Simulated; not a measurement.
## CsGeI3: the gap from level to level

A database entry relaxed whole under r2SCAN at zero pressure (R3m, No. 160):

```
CELL_PARAMETERS angstrom
4.22504 2.43933 3.61376
-4.22504 2.43933 3.61376
0.00000 -4.87866 3.61376
ATOMIC_POSITIONS crystal
Cs 0.00883 0.00883 0.00883
Ge 0.54457 0.54457 0.54457
I 0.50603 0.99658 0.50603
I 0.50603 0.50603 0.99658
I 0.99658 0.50603 0.50603
```

Its volume is 44.69 Å³ an atom, +4.4 % against the entry's 42.79, a measured cell (2015, 293 K).

Single points on this cell with plane-wave PAW DFT (r2SCAN 500 eV, hybrids 420 eV; fermi-dirac occupations of width 0.020 eV; no moments): r2SCAN on a 6×6×6 Γ-centred mesh; r2SCAN with spin-orbit coupling on a 6×6×6 Γ-centred mesh; HSE06 on a 4×4×4 Γ-centred mesh; PBE0 on a 4×4×4 Γ-centred mesh.

**Question.** What does each level give for gap and charges?

**Answer.** The runs give:

```json
{"level": "r2SCAN", "gap (eV), or kind": "1.16", "pressure (GPa)": "0.0", "Bader charge of Cs (e)": "+0.87", "Bader charge of Ge (e)": "+0.71", "Bader charge of I (e)": "-0.53"}
{"level": "r2SCAN with spin-orbit coupling", "gap (eV), or kind": "1.06", "pressure (GPa)": "0.0", "Bader charge of Cs (e)": "+0.87", "Bader charge of Ge (e)": "+0.70", "Bader charge of I (e)": "-0.52"}
{"level": "HSE06", "gap (eV), or kind": "1.44", "pressure (GPa)": "0.2", "Bader charge of Cs (e)": "+0.87", "Bader charge of Ge (e)": "+0.78", "Bader charge of I (e)": "-0.55"}
{"level": "PBE0", "gap (eV), or kind": "2.05", "pressure (GPa)": "0.2", "Bader charge of Cs (e)": "+0.87", "Bader charge of Ge (e)": "+0.79", "Bader charge of I (e)": "-0.55"}
```

Under r2SCAN the gap is 1.16 eV, over mesh and band path. HSE06 moves it by +0.28 eV and PBE0 by +0.89 eV; PBE0 keeps its exact exchange at long range, which widens the gap over HSE06's by 0.61 eV on their common mesh. Spin-orbit coupling moves the r2SCAN gap by -0.10 eV.

Caveats: the relaxation kept the start's symmetry; HSE06 is read on its mesh and at the zone's corners, PBE0 on its mesh alone; the relaxed cell lies far from the entry, by an error of the functional or of the entry; hybrid pressures are good to a few tenths of a GPa; pressure is positive in compression.

Time and hardware: 5 timed runs behind this (inputs of 5 atoms) took 77 s to 10 min of wall time each (median 4.4 min), on 2 threads of Intel Xeon Platinum 8488C (Sapphire Rapids). Launch command: `dft run input.yaml --threads 2 --pin off --max-ram 5632MiB --backend cpu --events-out ev --progress --plain --runs-dir out`. The hosts were shared with other jobs. The program was a development build.
